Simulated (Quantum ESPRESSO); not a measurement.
AlAs in Quantum ESPRESSO: the effect of functional

The system is AlAs.

```
As Al
1.0
     0.00000    2.83040    2.83040
     2.83040    0.00000    2.83040
     2.83040    2.83040    0.00000
As Al
1 1
Direct
  0.75000 0.75000 0.75000
  0.00000 0.00000 0.00000
```

Alike in all runs:

```yaml
Program: Quantum ESPRESSO 7.5
Task: band structure
Potentials_or_basis: SG15 PBE 1.2
Cutoff: 1020 eV
Density_cutoff: 4082 eV
k_mesh: 8 × 8 × 8
Occupations: fermi-dirac, width 0.05 eV
Spin: no spin polarisation
```

| functional | gap on the mesh (eV) | pressure (GPa) |
| --- | --- | --- |
| LDA | 1.24 | 0.1 |
| PBEsol | ? | ? |
| RPBE | 1.53 | 4.1 |
| AM05 | 1.32 | 1.8 |
| revPBE | 1.50 | 3.8 |

**Question.** What does the run with functional PBEsol give?

**Answer.** gap on the mesh 1.26 eV; pressure 1.5 GPa.

Caveats: the potentials were made for another functional, which shifts forces and pressure.

Runs at the PBE level aren't shown here.

Run times: 5 timed runs behind this (inputs of 2 atoms) took 55 to 59 s of wall time each (median 57 s), on one thread of Intel Xeon Platinum 8223CL (Skylake/Cascade Lake). The hosts were shared with other jobs, which can slow a run.
